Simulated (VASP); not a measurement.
# CsBr (Pm-3m) in VASP: further runs

One crystal, CsBr, is run at these levels: PBE; tasks: single point.

Program: VASP 6.6.1. These are calculated values, not measurements. Logs are shortened: lines on timing, memory, paths and dates and some standing lists are left out, and cuts for length are marked.

**1. The crystal as given**

The structure is cubic, space group Pm-3m (No. 221). Conventional cell: a = 4.326 Å, b = 4.326 Å, c = 4.326 Å, α = 90.00°, β = 90.00°, γ = 90.00°. Cs (site symmetry m-3m) has 8 Br at 3.75 Å as nearest neighbours. Br (site symmetry m-3m) is surrounded by 8 Cs at 3.75 Å.

The cell comes from a database or a generator and needn't be the stable form of this composition.

**2. Single point, PBE**

Input file INCAR:

```
SYSTEM = CsBr
PREC     = Accurate       ! precision mode
ENCUT    = 400            ! plane-wave cutoff, eV
EDIFF    = 1E-6           ! SCF threshold, eV
ISMEAR   = 0              ! smearing method
SIGMA    = 0.05           ! smearing width, eV
LREAL    = Auto         
LASPH    = .TRUE.         ! aspherical terms in the spheres
NELM     = 100            ! most SCF steps
ALGO     = Normal         ! electronic algorithm
ISIF     = 2              ! what is computed and relaxed
LWAVE    = .FALSE.        ! write WAVECAR
LCHARG   = .FALSE.        ! write CHGCAR
GGA      = PE             ! functional
ADDGRID  = .FALSE.
```

Input file KPOINTS:

```
regular mesh
0
G
  4 4 4
  0 0 0
```

Input file POSCAR:

```
CsBr
1.0
    4.3256222200      0.0000000000      0.0000000000
    0.0000000000      4.3256222200      0.0000000000
    0.0000000000      0.0000000000      4.3256222200
Cs Br
1 1
Direct
    0.0000000000      0.0000000000      0.0000000000
    0.5000000000      0.5000000000      0.5000000000
```

Potentials or basis: VASP PAW PBE potentials, release 64 (Cs_sv, Br).

On the command line:

```sh
> cat potpaw_PBE.64/Cs_sv/POTCAR potpaw_PBE.64/Br/POTCAR > POTCAR
> mpirun -np 1 vasp_std > vasp.out
```

OUTCAR:

```text
SYSTEM = CsBr
   PREC = Accurate
   ENCUT = 400
   EDIFF = 1E-6
   ISMEAR = 0
   LREAL = Auto
   LASPH = .TRUE.
   NELM = 100
   ISIF = 2
   GGA = PE

 Found     10 irreducible k-points:

 Following reciprocal coordinates:
            Coordinates               Weight
  0.000000  0.000000  0.000000      1.000000
  0.250000  0.000000  0.000000      6.000000
  0.500000  0.000000  0.000000      3.000000
  0.250000  0.250000  0.000000     12.000000
  0.500000  0.250000  0.000000     12.000000
  0.500000  0.500000  0.000000      3.000000
   k-points           NKPTS =     10   k-points in BZ     NKDIM =     10   number of bands    NBANDS=     12
   number of dos      NEDOS =    301   number of ions     NIONS =      2
   total plane-waves  NPLWV =  21952
   dimension x,y,z NGX =    28 NGY =   28 NGZ =   28
   dimension x,y,z NGXF=    56 NGYF=   56 NGZF=   56
   ions per type =               1   1
   NGX,Y,Z   is equivalent  to a cutoff of  10.76, 10.76, 10.76 a.u.
   NGXF,Y,Z  is equivalent  to a cutoff of  21.52, 21.52, 21.52 a.u.
 SYSTEM =  CsBr
   PREC   = accura    normal or accurate (medium, high low for compatibility)
   ISTART =      0    job   : 0-new  1-cont  2-samecut
   ICHARG =      2    charge: 1-file 2-atom 10-const
   ISPIN  =      1    spin polarized calculation?
   LNONCOLLINEAR =      F non collinear calculations
   LSORBIT =      F    spin-orbit coupling
   LASPH  =      T    aspherical Exc in radial PAW
   ENCUT  =  400.0 eV  29.40 Ry    5.42 a.u.   7.05  7.05  7.05*2*pi/ulx,y,z
   NELM   =    100;   NELMIN=  2; NELMDL= -5     # of ELM steps
   EDIFF  = 0.1E-05   stopping-criterion for ELM
   LREAL  =      T    real-space projection
   EDIFFG = 0.1E-04   stopping-criterion for IOM
   NSW    =      0    number of steps for IOM
   IBRION =     -1    ionic relax: 0-MD 1-quasi-New 2-CG
   NFREE  =      0    steps in history (QN), initial steepest desc. (CG)
   ISIF   =      2    stress and relaxation
   ISYM   =      2    0-nonsym 1-usesym 2-fastsym
   POTIM  = 0.5000    time-step for ionic-motion
   TEBEG  =    0.0;   TEEND  =   0.0 temperature during run
   PSTRESS=    0.0 pullay stress
   NELECT =      16.0000    total number of electrons
   NUPDOWN=      -1.0000    fix difference up-down
   EMIN   =  10.00;   EMAX   =-10.00  energy-range for DOS
   EFERMI =   0.00;   METHOD = LEGACY
   ISMEAR =     0;   SIGMA  =   0.05  broadening in eV -4-tet -1-fermi 0-gaus
   EFERMI_NEDOS =   21; number of points for ismear=-14 and -15
   IALGO  =     38    algorithm
   IMIX   =      4    mixing-type and parameters
     AMIX     =   0.40;   BMIX     =  1.00
     AMIX_MAG =   1.60;   BMIX_MAG =  1.00
  volume/ion in A,a.u.               =      40.47       273.09
  Fermi-wavevector in a.u.,A,eV,Ry     =   0.953673  1.802181 12.374397  0.909493
  Thomas-Fermi vector in A             =   2.082350
   LORBIT       =      0    0 simple, 1 ext, 2 COOP (PROOUT), +10 PAW based schemes
   GGA     = PE    functional components
   LHFCALC =     F    Hartree Fock is set to
   AEXX    =    0.0000 exact exchange contribution
   IVDW    =     0    specifies the selected vdW correction
   LEPSILON=     F    determine dielectric tensor
   LRPA    =     F    only Hartree local field effects (RPA)
 non-spin polarized calculation
 Gauss-broadening in eV      SIGMA  =   0.05
  energy-cutoff  :      400.00
  volume of cell :       80.94
 maximum number of plane-waves:      1492
   NGX = 15   NGY = 15   NGZ = 15

 number of electron      16.0000003 magnetization

 Free energy of the ion-electron system (eV)
  ---------------------------------------------------
  ext. energy  EPLUGINS =         0.00000000
  ---------------------------------------------------
  free energy    TOTEN  =        -6.01515025 eV

  energy without entropy =       -6.01515025  energy(sigma->0) =       -6.01515025

 E-fermi :  -0.1976     XC(G=0):  -7.9520

 val. band max:       -0.4276699935   @ k =   0.5000   0.5000   0.0000
 cond. band min:       3.9793603083   @ k =   0.0000   0.0000   0.0000
 fundamental gap:      4.4070303019
 Fermi energy:        -0.1975707154

 k-point     1 :       0.0000    0.0000    0.0000
  band No.  band energies     occupation
      1     -20.2497      2.00000
      2     -12.7659      2.00000
      3      -6.8551      2.00000
      4      -6.8551      2.00000
      5      -6.8551      2.00000
      6      -0.4374      2.00000
      7      -0.4374      2.00000
      8      -0.4374      2.00000
      9       3.9794      0.00000
     10       4.5078      0.00000
     11       4.5078      0.00000
     12       8.6021      0.00000

 k-point     2 :       0.2500    0.0000    0.0000
  band No.  band energies     occupation
      1     -20.2260      2.00000
      2     -12.7708      2.00000
      3      -7.0479      2.00000
      4      -6.8079      2.00000
      5      -6.8079      2.00000
      6      -1.1566      2.00000
      7      -0.5302      2.00000
      8      -0.5302      2.00000
      9       4.8846      0.00000
     10       5.2483      0.00000
     11       5.7135      0.00000
     12       8.3678      0.00000

 k-point     3 :       0.5000    0.0000    0.0000
  band No.  band energies     occupation
      1     -20.2021      2.00000
      2     -12.7776      2.00000
      3      -7.2186      2.00000
      4      -6.7594      2.00000
      5      -6.7594      2.00000
      6      -1.7024      2.00000
      7      -0.6271      2.00000
      8      -0.6271      2.00000
      9       5.4849      0.00000
     10       6.7404      0.00000
     11       7.1815      0.00000
     12       7.8966      0.00000

 k-point     4 :       0.2500    0.2500    0.0000
  band No.  band energies     occupation
      1     -20.2040      2.00000
      2     -12.7472      2.00000
      3      -7.1382      2.00000
      4      -7.0028      2.00000
      5      -6.7692      2.00000
      6      -1.1806      2.00000
      7      -0.7712      2.00000
      8      -0.5285      2.00000
      9       5.2920      0.00000
     10       5.6339      0.00000
     11       6.4970      0.00000
     12       7.4966      0.00000

 k-point     5 :       0.5000    0.2500    0.0000
  band No.  band energies     occupation
      1     -20.1816      2.00000
      2     -12.7244      2.00000
      3      -7.3060      2.00000
      4      -7.0992      2.00000
      5      -6.7296      2.00000
      6      -1.3415      2.00000
      7      -0.8370      2.00000
      8      -0.5307      2.00000
      9       5.3845      0.00000
     10       5.8192      0.00000
     11       7.3919      0.00000
     12       7.4374      0.00000

 k-point     6 :       0.5000    0.5000    0.0000
  band No.  band energies     occupation
      1     -20.1609      2.00000
      2     -12.6692      2.00000
      3      -7.3986      2.00000
      4      -7.3986      2.00000
      5      -6.6993      2.00000
      6      -0.9999      2.00000
      7      -0.9999      2.00000
      8      -0.4277      2.00000
      9       4.8152      0.00000
     10       5.0492      0.00000
     11       6.7709      0.00000
     12       6.7709      0.00000

 [... further k-points ...]

------------------------ aborting loop because EDIFF is reached ----------------------------------------

  FORCE on cell =-STRESS in cart. coord.  units (eV):
  Direction    XX          YY          ZZ          XY          YZ          ZX
  --------------------------------------------------------------------------------------
  -------------------------------------------------------------------------------------
  Total        0.2996138      0.2996138      0.2996138     -0.0000000     -0.0000000      0.0000000
  in kB        5.9309818      5.9309818      5.9309818     -0.0000000     -0.0000000      0.0000000
  external PRESSURE =       5.9309818 kB  Pullay stress =       0.0000000 kB

 VOLUME and BASIS-vectors are now :
 -----------------------------------------------------------------------------
  energy-cutoff  :      400.00
  volume of cell :       80.94
      direct lattice vectors                 reciprocal lattice vectors
     4.325622220  0.000000000  0.000000000     0.231180614  0.000000000  0.000000000
     0.000000000  4.325622220  0.000000000     0.000000000  0.231180614  0.000000000
     0.000000000  0.000000000  4.325622220     0.000000000  0.000000000  0.231180614

 POSITION                                       TOTAL-FORCE (eV/Angst)
 -----------------------------------------------------------------------------------
      0.00000      0.00000      0.00000         0.000000      0.000000      0.000000
      2.16281      2.16281      2.16281         0.000000      0.000000      0.000000
 -----------------------------------------------------------------------------------
    total drift:                                0.000000      0.000000      0.000000

  FREE ENERGIE OF THE ION-ELECTRON SYSTEM (eV)
  ---------------------------------------------------
  free  energy   TOTEN  =        -6.0151502469 eV

  energy  without entropy=       -6.0151502469  energy(sigma->0) =       -6.01515025
```

Run time: 11 s. Hardware: 1 thread of AMD EPYC 7R13 (Zen 3), shared host; peak memory 0.12 GiB.

The run converged, but some of its settings lie outside the range that counts as converged, so its numbers aren't taken as properties of the crystal.

What came out:

```
Free energy            : -6.0152 eV
Pressure               : 0.6 GPa
Band gap on the k mesh : 4.41 eV, indirect (least direct gap 4.42 eV)
```

Caveat: spin-orbit coupling is left out, which moves the levels of the heavy elements.

**3. Single point, PBE**

Edit INCAR of step 2 so:

```diff
@@ -3,6 +3,6 @@
 ENCUT    = 400            ! plane-wave cutoff, eV
-EDIFF    = 1E-6           ! SCF threshold, eV
+EDIFF    = 0.01           ! SCF threshold, eV
 ISMEAR   = 0              ! smearing method
 SIGMA    = 0.05           ! smearing width, eV
-LREAL    = Auto         
+LREAL    = .FALSE.        ! projectors in reciprocal space
 LASPH    = .TRUE.         ! aspherical terms in the spheres
```

KPOINTS is that of step 2.

POSCAR is that of step 2.

Potentials or basis: VASP PAW PBE potentials, release 64 (Cs_sv, Br).

On the command line:

```sh
> cat potpaw_PBE.64/Cs_sv/POTCAR potpaw_PBE.64/Br/POTCAR > POTCAR
> mpirun -np 1 vasp_std > vasp.out
```

It took 6.6 s on 1 thread of AMD EPYC 7R13 (Zen 3), shared host; peak memory 0.12 GiB.

These settings aren't checked as converged: the numbers below hold their error.

Results:

- Free energy: -6.0147 eV
- Pressure: 0.8 GPa
- Band gap on the k mesh: 4.42 eV, indirect (least direct gap 4.43 eV)

Caveat: spin-orbit coupling is left out, which moves the levels of the heavy elements.

**4. Single point, PBE**

Edit INCAR of step 3 so:

```diff
@@ -3,3 +3,3 @@
 ENCUT    = 400            ! plane-wave cutoff, eV
-EDIFF    = 0.01           ! SCF threshold, eV
+EDIFF    = 0.001          ! SCF threshold, eV
 ISMEAR   = 0              ! smearing method
```

KPOINTS is that of step 3.

POSCAR is that of step 3.

Potentials or basis: VASP PAW PBE potentials, release 64 (Cs_sv, Br).

On the command line:

```sh
> cat potpaw_PBE.64/Cs_sv/POTCAR potpaw_PBE.64/Br/POTCAR > POTCAR
> mpirun -np 1 vasp_std > vasp.out
```

OUTCAR:

```text
SYSTEM = CsBr
   PREC = Accurate
   ENCUT = 400
   EDIFF = 0.001
   ISMEAR = 0
   LREAL = .FALSE.
   LASPH = .TRUE.
   NELM = 100
   ISIF = 2
   GGA = PE

 Found     10 irreducible k-points:

 Following reciprocal coordinates:
            Coordinates               Weight
  0.000000  0.000000  0.000000      1.000000
  0.250000  0.000000  0.000000      6.000000
  0.500000  0.000000  0.000000      3.000000
  0.250000  0.250000  0.000000     12.000000
  0.500000  0.250000  0.000000     12.000000
[... 168 lines left out ...]

  FORCE on cell =-STRESS in cart. coord.  units (eV):
  Direction    XX          YY          ZZ          XY          YZ          ZX
  --------------------------------------------------------------------------------------
  -------------------------------------------------------------------------------------
  Total        0.3127603      0.3127603      0.3127603      0.0000000      0.0000000      0.0000000
  in kB        6.1912225      6.1912225      6.1912225      0.0000000      0.0000000      0.0000000
  external PRESSURE =       6.1912225 kB  Pullay stress =       0.0000000 kB

 VOLUME and BASIS-vectors are now :
 -----------------------------------------------------------------------------
  energy-cutoff  :      400.00
  volume of cell :       80.94
      direct lattice vectors                 reciprocal lattice vectors
     4.325622220  0.000000000  0.000000000     0.231180614  0.000000000  0.000000000
     0.000000000  4.325622220  0.000000000     0.000000000  0.231180614  0.000000000
     0.000000000  0.000000000  4.325622220     0.000000000  0.000000000  0.231180614

 POSITION                                       TOTAL-FORCE (eV/Angst)
 -----------------------------------------------------------------------------------
      0.00000      0.00000      0.00000         0.000000      0.000000      0.000000
      2.16281      2.16281      2.16281         0.000000      0.000000      0.000000
 -----------------------------------------------------------------------------------
    total drift:                                0.000000      0.000000      0.000000

  FREE ENERGIE OF THE ION-ELECTRON SYSTEM (eV)
  ---------------------------------------------------
  free  energy   TOTEN  =        -6.0151238784 eV

  energy  without entropy=       -6.0151238784  energy(sigma->0) =       -6.01512388
```

OSZICAR:

```text
N       E                     dE             d eps       ncg     rms          rms(c)
DAV:   1     0.871006559512E+02    0.87101E+02   -0.56847E+03   240   0.915E+02
DAV:   2     0.628249325611E+00   -0.86472E+02   -0.82241E+02   348   0.169E+02
DAV:   3    -0.621941873445E+01   -0.68477E+01   -0.68254E+01   300   0.552E+01
DAV:   4    -0.628540236637E+01   -0.65984E-01   -0.65964E-01   280   0.638E+00
DAV:   5    -0.628597043340E+01   -0.56807E-03   -0.56803E-03   288   0.578E-01    0.180E+00
DAV:   6    -0.605056330732E+01    0.23541E+00   -0.35265E-01   272   0.305E+00    0.111E+00
DAV:   7    -0.601190445552E+01    0.38659E-01   -0.18267E-01   276   0.221E+00    0.591E-01
DAV:   8    -0.601478274668E+01   -0.28783E-02   -0.11931E-02   268   0.770E-01    0.915E-02
DAV:   9    -0.601512387839E+01   -0.34113E-03   -0.23193E-03   280   0.298E-01
   1 F= -.60151239E+01 E0= -.60151239E+01  d E =-.193973E-10
```

It took 6.9 s on 1 thread of AMD EPYC 7R13 (Zen 3), shared host; peak memory 0.12 GiB.

The run converged, but some of its settings lie outside the range that counts as converged, so its numbers aren't taken as properties of the crystal.

What came out:

```
Free energy            : -6.0151 eV
Pressure               : 0.6 GPa
Band gap on the k mesh : 4.39 eV, indirect (least direct gap 4.40 eV)
```

Caveat: spin-orbit coupling is left out, which moves the levels of the heavy elements.

**5. For comparison**

An earlier run on the cell as given: functional PBE; potentials or basis VASP PAW PBE potentials, release 64 (Cs_sv, Br); cutoff 520 eV; k mesh 6 × 6 × 6; occupations fermi-dirac, width 0.05 eV; no spin polarisation.

- Pressure: 0.6 GPa
- Band gap on the k mesh: 4.41 eV, indirect (least direct gap 4.42 eV)
